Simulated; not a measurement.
Clean, relaxed (101) surface of NbAs, space group I4_1md (No. 109) (top face towards +c; atoms held fixed, by place in the list: 1, 2, 3, 4, 5, 6):

```yaml
crystal:
  lattice:
    - [3.43931, 0.00000, 0.00000]
    - [-1.71965, 6.04625, 0.00000]
    - [0.00000, 0.00000, 25.79879]
  atoms:
    - { symbol: Nb, position: [0.31182, 0.62365, 0.32947] }
    - { symbol: Nb, position: [0.58205, 0.16409, 0.36142] }
    - { symbol: As, position: [0.92717, 0.85433, 0.38296] }
    - { symbol: As, position: [0.19739, 0.39478, 0.41491] }
    - { symbol: Nb, position: [0.39272, 0.78543, 0.45728] }
    - { symbol: Nb, position: [0.66294, 0.32588, 0.48923] }
    - { symbol: As, position: [0.00729, 0.01459, 0.51061] }
    - { symbol: As, position: [0.27808, 0.55634, 0.54333] }
    - { symbol: Nb, position: [0.47444, 0.94894, 0.58640] }
    - { symbol: Nb, position: [0.74524, 0.49056, 0.61803] }
    - { symbol: As, position: [0.08852, 0.17698, 0.63966] }
    - { symbol: As, position: [0.36747, 0.73464, 0.67026] }
```

These are results of DFT PBEsol, scalar-relativistic, plane waves, PAW, not measurements. Cutoff 420 eV; k points 9×5×1 on the computed 12-atom cell (Γ-centred); Gaussian smearing, width 0.10 eV; no spin polarisation. A dipole correction removes the field between periodic images along c.

Zn (atom) is put at the hollow (As-As-As) at (0.51, 0.03) site, one adsorbate per 20.8 Å², and relaxed. The adsorption energy is E(slab + adsorbate) − E(slab) − E(free adsorbate, spin-polarised where open-shell). Heights count from the highest slab atom after relaxation. Bonded neighbours lie within 1.25 times the sum of covalent radii (1.35 for H) and, on that scale, within 12 % of the closest. With the adsorbate the cell is lengthened along c to keep the vacuum.

(1) How strongly does it bind, and where does its anchoring atom end?

(2) How high does its anchoring atom sit over the highest slab atom, and what is the shortest contact with the surface?

(3) The clean face has a work function of 5.21 eV. How does the adsorbate change it?

Each end is the local minimum or symmetric point that its start leads to.

## Answers

(1) -1.45 eV; at (0.56, 0.12), 5 bonded neighbours (As and Nb).

(2) 0.60 Å; Zn–As 2.41 Å.

(3) By -0.92 eV.

Wall-clock times, where recorded: PBEsol single point, 5.6 s on one thread; PBEsol relaxation (3 runs, 12 to 13 atoms), 46 s to 19 min each on 4 threads. They ran on AMD EPYC 9R45 (Zen 5) or Arm Neoverse V2 (where recorded). Launch command of the longest: `dft run input.yaml --threads 4 --pin off --max-ram 10240MiB --backend cpu --events-out ev --progress --plain --runs-dir out`. The times give a sense of scale, and aren't a controlled comparison. Some hosts were shared, so the times are rough. The program was a development build.
